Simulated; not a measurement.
**HgTe with Se replacing Te: a run for the field gradients**

```yaml
crystal:
  lattice:
    - [9.3108750032, 0.0, 0.0]
    - [-4.6554375016, 8.0634542842, 0.0]
    - [0.0, 0.0, 10.42318864]
  atoms:
    - { symbol: Hg, position: [0.158070765, 0.158070765, 0.0] }
    - { symbol: Hg, position: [0.158070765, 0.658070765, 0.0] }
    - { symbol: Hg, position: [0.658070765, 0.158070765, 0.0] }
    - { symbol: Hg, position: [0.658070765, 0.658070765, 0.0] }
    - { symbol: Hg, position: [0.0, 0.341929235, 0.6666666667] }
    - { symbol: Hg, position: [0.0, 0.841929235, 0.6666666667] }
    - { symbol: Hg, position: [0.5, 0.341929235, 0.6666666667] }
    - { symbol: Hg, position: [0.5, 0.841929235, 0.6666666667] }
    - { symbol: Hg, position: [0.341929235, 0.0, 0.3333333333] }
    - { symbol: Hg, position: [0.341929235, 0.5, 0.3333333333] }
    - { symbol: Hg, position: [0.841929235, 0.0, 0.3333333333] }
    - { symbol: Hg, position: [0.841929235, 0.5, 0.3333333333] }
    - { symbol: Se, position: [0.242785475, 0.242785475, 0.5] }
    - { symbol: Te, position: [0.242785475, 0.742785475, 0.5] }
    - { symbol: Te, position: [0.742785475, 0.242785475, 0.5] }
    - { symbol: Te, position: [0.742785475, 0.742785475, 0.5] }
    - { symbol: Te, position: [0.0, 0.257214525, 0.1666666667] }
    - { symbol: Te, position: [0.0, 0.757214525, 0.1666666667] }
    - { symbol: Te, position: [0.5, 0.257214525, 0.1666666667] }
    - { symbol: Te, position: [0.5, 0.757214525, 0.1666666667] }
    - { symbol: Te, position: [0.257214525, 0.0, 0.8333333333] }
    - { symbol: Te, position: [0.257214525, 0.5, 0.8333333333] }
    - { symbol: Te, position: [0.757214525, 0.0, 0.8333333333] }
    - { symbol: Te, position: [0.757214525, 0.5, 0.8333333333] }
kpoints:
  mp_grid: { grid: [3, 3, 2] }
scf:
  occupations: { method: fermi_dirac, width: 0.01 }
  max_iter: 1
hamiltonian:
  xc: pbe
  pseudopotentials: { kind: paw }
output:
  forces: true
  stress: true
  populations: true
  efg: { quadrupole_moments_barn: { Hg: 0.387 }, contact_densities: true }
```

```sh
dft run input.yaml --threads 4 --pin off --max-ram 8192MiB --backend cpu --events-out ev --progress --plain --runs-dir out
```

Question: What happens when this input is run?

Answer: The calculation stopped without meeting its thresholds. The input holds a cap of too few SCF iterations. The program says:

```
Error: did not converge after 1 iterations: dr2 = 1.32e-2 (threshold 1.00e-7), under the density mixer `msr1`, which `scf.mixing.algorithm: auto` chose by the deck's other keys (type `scf.mixing.algorithm: msr1` to keep it); raise `scf.max_iter`, which need not help a stalled SCF, or adjust the mixing (`scf.mixing`) or, under a smearing, its width (`scf.occupations.width`, in either direction: another width is another result) …
```

```
SCF iter   1: F=—  HF=-248012.631506 eV  |F-HF|=—  |Δ(HF+E_count)|=         —  Δρ=1.12e-3  dr2=1.32e-2  ethr=1.77e-3  ⟨swp⟩=9.4  Hψ=21678  notcnv=0
```

Against a sound input the change was `scf.max_iter`: not typed → 1.

With the sound settings the run converges and gives V_zz (10²¹ V/m²) Hg1 -41.8 (η 0.09), Hg2 -41.5 (η 0.09), Hg4 -41.5 (η 0.09), Hg5 -42.8 (η 0.14), Hg6 -41.9 (η 0.10), Hg7 -36.1 (η 0.11), among others; a site carries the number of its first atom in the input. The defect repeats with the cell of 24 atoms, so it feels its images: sites between two images don't show the values beside a lone defect, and zeros or small values of η there can come from the images' arrangement. Hg and Te carry a gradient in the pure host already, so the values there aren't the defect's effect alone. Spin–orbit coupling is left out, which by the program's warning shifts gradients at and beside heavy atoms such as Hg by some per cent, and by up to a factor of two. The neighbours have not yet relaxed around the defect (largest force 0.86 eV/Å), so a real crystal will differ.

Of two timed runs behind this (inputs of 24 atoms; 1 unconverged or failed), the shorter lasted 17 s of wall time and the longer 42 s, on 4 threads of Intel Xeon 6975P-C (Granite Rapids). The machines were shared, so the times are rough. The program was a development build.
